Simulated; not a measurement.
**GeCl4 — field gradients at the nuclei**

The cell is a refined structure from the COD, ions relaxed with PBE at fixed cell.

Space group P2_1/c (No. 14); a = 9.6900, b = 6.4510, c = 9.7740 Å, β = 103.07°.

| site | Wyckoff | site symmetry | x | y | z |
| --- | --- | --- | --- | --- | --- |
| Ge | 4e | 1 | 0.2515 | 0.5756 | 0.6374 |
| Cl5 | 4e | 1 | 0.3029 | 0.4210 | 0.4624 |
| Cl9 | 4e | 1 | 0.4314 | 0.5719 | 0.8102 |
| Cl13 | 4e | 1 | 0.0796 | 0.4186 | 0.6961 |
| Cl17 | 4e | 1 | 0.1903 | 0.8878 | 0.5815 |

One atom of each set is listed.

Method: Kohn–Sham DFT, PBE, plane waves and PAW, scalar-relativistic, 420 eV cutoff, Γ-centred 3×5×3 k-points, Fermi–Dirac smearing 0.01 eV.

C_Q = eQV_zz/h, which is 24.18 MHz for Q = 1 b and V_zz = 10²¹ V/m²; η = (V_xx − V_yy)/V_zz.

⁷³Ge: I = 9/2, Q = -196.0 mb; 37Cl: I = 3/2, Q = -63.93 mb. Q values from Pyykkö, Mol. Phys. 116, 1328 (2018).

```csv
site,atoms,first shell,V_zz (10²¹ V/m²),η,C_Q (MHz)
Ge,4,4 Cl at 2.13–2.14 Å,0.19,0.77,-0.912
Cl5,4,1 Ge at 2.13 Å,27.6,0.02,-42.7
Cl9,4,1 Ge at 2.14 Å,27.6,0.02,-42.7
Cl13,4,1 Ge at 2.14 Å,27.3,0.00,-42.2
Cl17,4,1 Ge at 2.14 Å,27.6,0.01,-42.6
```

At Cl5, Cl9, Cl13 and Cl17 V_zz points along its bond to Ge (within 1°) in each case.

Cost: the run behind this (20 atoms in its input) took 1.9 min of wall time on 4 threads of Arm Neoverse N1, with a peak memory of 1.9 GiB. Command: `dft run input.yaml --threads 4 --pin off --max-ram 8192MiB --backend cpu --events-out ev --progress --plain --runs-dir out`. The host was shared, and the program was a development build.
